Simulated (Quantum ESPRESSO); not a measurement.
**BaO2 under changes of volume**

One of the cells (16.328 Å³/atom); the others are scaled copies at fixed shape and fractional positions:

```xyz
3
Lattice="-1.9008 1.9008 3.3893 1.9008 -1.9008 3.3893 1.9008 1.9008 -3.3893" Properties=species:S:1:pos:R:3 pbc="T T T"
Ba    0.0000    0.0000    0.0000
O     0.0000    0.0000    4.1302
O     0.0000    0.0000    2.6484
```

* Program: Quantum ESPRESSO 7.5
* Functional: PBEsol
* Potentials or basis: GBRV 1.5 PBEsol
* Cutoff: 612 eV
* Density cutoff: 4898 eV
* k mesh: 10 × 10 × 10
* Occupations: fermi-dirac, width 0.05 eV
* Spin: no spin polarisation

| volume (Å³/atom) | energy over the lowest point (meV/atom) | pressure (GPa) | gap on the mesh (eV) |
| --- | --- | --- | --- |
| 15.348 | 17.39 | 6.1 | 1.97 |
| 15.674 | 7.14 | 3.7 | 2.01 |
| 16.001 | 1.51 | 1.6 | 2.05 |
| 16.328 | 0.00 | -0.3 | 2.09 |
| 16.654 | 2.17 | -2.0 | 2.12 |
| 16.981 | 7.62 | -3.5 | 2.15 |
| 17.307 | ? | ? | ? |

Task: What does the run at 17.307 Å³/atom give?

Result: Energy over the lowest point 16.01 meV/atom; pressure -4.9 GPa; gap on the mesh 2.18 eV.

Worked out: A Birch-Murnaghan fit of order 3 (a polynomial in V^(-2/3)) to the other rows has its minimum at 16.29 Å³/atom with B0 = V·E''(V) = 91 GPa and B' = 4.8 at fixed shape and positions, which overstates the stiffness. It gives 15.96 meV/atom at 17.307 Å³/atom, against the run's 16.01, and -dE/dV = -4.8 GPa, against -4.9. A straight line through the other rows of the gap, of slope 1.8 eV per unit of ln V (its deformation potential), extrapolates to 2.19 eV, against the run's 2.18.

Energies are extrapolated to zero smearing.

Caveats: spin-orbit coupling is left out, which moves the levels of the heavy elements.

A mesh can miss the band edges.

Run times: 7 timed runs behind this (PBEsol single point; inputs of 3 atoms) needed 32 to 40 s of wall time each (median 35 s), on 2 MPI ranks of Intel Xeon Platinum 8375C (Ice Lake). Launch command: `OMP_NUM_THREADS=1 mpirun -n 2 pw.x -nk 2 -in pw.in > pw.out`. The hosts were shared with other jobs.
